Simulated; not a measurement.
Density of states of CrBrO (Pmmn, a = 3.316 Å, b = 3.894 Å, c = 8.297 Å, α = 90.00°, β = 90.00°, γ = 90.00°), in states per eV and primitive cell, averaged over bins of 0.4 eV. Method: DFT PBE+U+D3(BJ), scalar-relativistic, plane waves, PAW.

Cutoff 420 eV; k points 8×8×4 on the computed 6-atom cell (Γ-centred); Gaussian smearing, width 0.02 eV; U_eff Cr 3.70 eV on the d shells (Löwdin-orthogonalised atomic orbitals); collinear spin from starting moments 2.8 2.8 0 0 0 0 μB.

The cell is relaxed at this level. The states (both spins) are summed by tetrahedra on a 12×12×6 mesh at the self-consistent density. Energies are bin centres; the table starts no lower than −8 eV and ends at 6 eV, or lower where the solved bands end.

The gap is 1.18 eV at this level, with the zero inside it.

```csv
E − E_F (eV),total,Cr 3d up,Cr 3d down,Br 4p up,Br 4p down,O 2p up,O 2p down
-7.45,0.78,0.30,0.00,0.02,0.00,0.41,0.00
-7.05,1.79,0.70,0.00,0.04,0.00,0.95,0.00
-6.65,1.27,0.56,0.00,0.06,0.00,0.59,0.01
-6.25,3.31,0.88,0.16,0.11,0.05,0.85,1.10
-5.85,3.07,0.83,0.13,0.12,0.05,0.75,1.04
-5.45,4.83,1.34,0.18,0.24,0.16,1.41,1.31
-5.05,4.94,1.05,0.25,0.92,0.44,0.65,1.43
-4.65,4.79,0.60,0.45,0.31,1.00,0.43,1.83
-4.25,5.47,1.16,0.46,0.67,0.83,0.62,1.55
-3.85,4.26,1.03,0.26,0.65,0.65,0.55,1.00
-3.45,8.75,2.66,0.25,2.09,1.40,0.67,1.36
-3.05,7.47,2.40,0.22,1.34,1.65,0.70,0.91
-2.65,5.15,1.17,0.15,0.86,1.48,0.87,0.46
-2.25,6.78,1.29,0.15,1.22,2.55,1.00,0.41
-1.85,5.49,0.95,0.14,1.38,2.03,0.70,0.17
-1.45,4.68,0.79,0.09,1.66,1.20,0.78,0.06
-1.05,1.95,0.34,0.00,1.22,0.00,0.35,0.00
-0.65,0.23,0.04,0.00,0.16,0.00,0.03,0.00
-0.25,0.00,0.00,0.00,0.00,0.00,0.00,0.00
0.15,0.00,0.00,0.00,0.00,0.00,0.00,0.00
0.55,0.14,0.10,0.00,0.02,0.00,0.00,0.00
0.95,2.19,1.43,0.00,0.34,0.00,0.19,0.00
1.35,2.58,1.55,0.00,0.47,0.00,0.37,0.00
1.75,2.36,1.36,0.00,0.41,0.00,0.49,0.00
2.15,1.54,0.90,0.00,0.12,0.00,0.43,0.00
2.55,3.56,0.68,2.11,0.07,0.12,0.39,0.06
2.95,5.87,0.00,5.07,0.00,0.34,0.00,0.16
3.35,7.02,0.00,6.00,0.00,0.30,0.00,0.40
3.75,6.13,0.00,5.33,0.00,0.18,0.00,0.42
4.15,3.35,0.00,2.47,0.00,0.14,0.00,0.58
4.55,0.27,0.00,0.18,0.00,0.01,0.00,0.05
4.95,0.08,0.00,0.00,0.01,0.00,0.00,0.00
```

The columns after the total are the main Löwdin projections on the occupied valence shells of the potentials; 6 others are left out. The rest of the total lies in those, in shells that are empty in the free atom, which aren't projected, and between the atoms.

The state reached may not be the lowest one. Moments started parallel, and an antiferromagnetic order may lie lower.

Only this magnetic start was tried.

Run times: of two timed runs behind this (inputs of 4 to 6 atoms), the shorter took 27 s of wall time and the longer 2.9 min, on one thread of Intel Xeon 6975P-C (Granite Rapids), where recorded. Of these: PBE+D3(BJ) cell relaxation, 27 s. Some hosts were shared, so the times are rough. The program was a development build.
